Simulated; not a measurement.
## ScCl: frozen-core PAW against all-electron methods

```
CELL_PARAMETERS angstrom
1.70105 0.98210 8.72158
-1.70105 0.98210 8.72158
0.00000 -1.96421 8.72158
ATOMIC_POSITIONS crystal
Sc 0.21370 0.21370 0.21370
Sc 0.78630 0.78630 0.78630
Cl 0.39140 0.39140 0.39140
Cl 0.60860 0.60860 0.60860
```

Atom numbers follow the list: Sc1, Sc2, Cl3, Cl4.

The cell is COD entry 4343683, as deposited and not checked against the literature; nothing was relaxed. The listed cell was then made from it by scaling, straining or moving an atom.

Levels of theory: DFT, PBEsol, PAW with the program's default frozen-core files, scalar-relativistic; DFT, PBEsol, all-electron LAPW, scalar-relativistic.

For PAW: a Γ-centred 10×10×10 k mesh, Fermi–Dirac smearing of 0.02 eV, cutoff 420 eV, no spin polarisation; the PAW files were made with PBE, and the program remakes their frozen cores for this functional. LAPW targets a basis error of 1 meV/atom. The runs share mesh, smearing and spin set-up. Plane-wave (PAW) pressures include the program's estimate of the Pulay term.

Stress and pressure are positive in compression.

The change that made this cell: volume scaled by 0.94.

PAW results:

```
              quantity    PAW
        pressure (GPa)   2.03
       stress xx (GPa)   1.90
       stress zz (GPa)   2.30
force on Sc1, z (eV/Å)  0.281
```

(1) What does LAPW (all electrons) give for the same quantities?

Answers

(1) 
```
              quantity   LAPW
        pressure (GPa)   2.05
       stress xx (GPa)   1.91
       stress zz (GPa)   2.32
force on Sc1, z (eV/Å)  0.280
```

Cost: of two timed runs behind this (inputs of 4 atoms), the shorter took 15 s of wall time and the longer 94 s, on one thread of Intel Xeon Platinum 8259CL (Skylake/Cascade Lake). Launch command: `dft run input.yaml --threads 1 --pin off --max-ram 4096MiB --backend cpu --events-out ev --progress --plain --runs-dir out`. The hosts were shared with other jobs. The program was a development build.
